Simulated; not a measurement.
# LaSb under changes of volume

One of the cells (34.170 Å³/atom); the others are scaled copies at fixed shape and fractional positions:

```
La Sb
1.0
     0.00000    3.24500    3.24500
     3.24500    0.00000    3.24500
     3.24500    3.24500    0.00000
La Sb
1 1
Direct
  0.00000 0.00000 0.00000
  0.50000 0.50000 0.50000
```

* Program: an electronic-structure code
* Functional: PBEsol
* Potentials or basis: all-electron LAPW, scalar-relativistic
* Cutoff: 176 eV (chosen from the basis error)
* Basis error allowed: 0.0005 eV/atom
* k mesh: 7 × 7 × 7
* Occupations: fermi-dirac, width 0.05 eV
* Spin: no spin polarisation

| volume (Å³/atom) | energy over the lowest point (meV/atom) | pressure (GPa) |
| --- | --- | --- |
| 32.120 | 12.92 | 2.9 |
| 32.803 | ? | ? |
| 33.487 | 0.00 | 0.2 |
| 34.170 | 1.52 | -0.9 |
| 34.853 | 7.65 | -1.9 |
| 35.537 | 17.90 | -2.9 |
| 36.220 | 31.84 | -3.7 |

Question: What does the run at 32.803 Å³/atom give?

Answer: Energy over the lowest point 3.61 meV/atom; pressure 1.5 GPa.

Worked out: A Birch-Murnaghan fit of order 3 (a polynomial in V^(-2/3)) to the other rows has its minimum at 33.61 Å³/atom with B0 = V·E''(V) = 58 GPa and B' = 4.4. It gives 3.60 meV/atom at 32.803 Å³/atom, against the run's 3.61, and -dE/dV = 1.5 GPa, against 1.5.

Energies are extrapolated to zero smearing.

Cost: 7 timed runs behind this (PBEsol single point; inputs of 2 atoms) needed 3.7 to 4.3 s of wall time each (median 4 s), on 2 threads of Arm Neoverse V2. Launch command: `dft run input.yaml --threads 2 --pin off --max-ram 6144MiB --backend cpu --events-out ev --progress --plain --runs-dir out`. The hosts were shared with other jobs. The program was a development build.
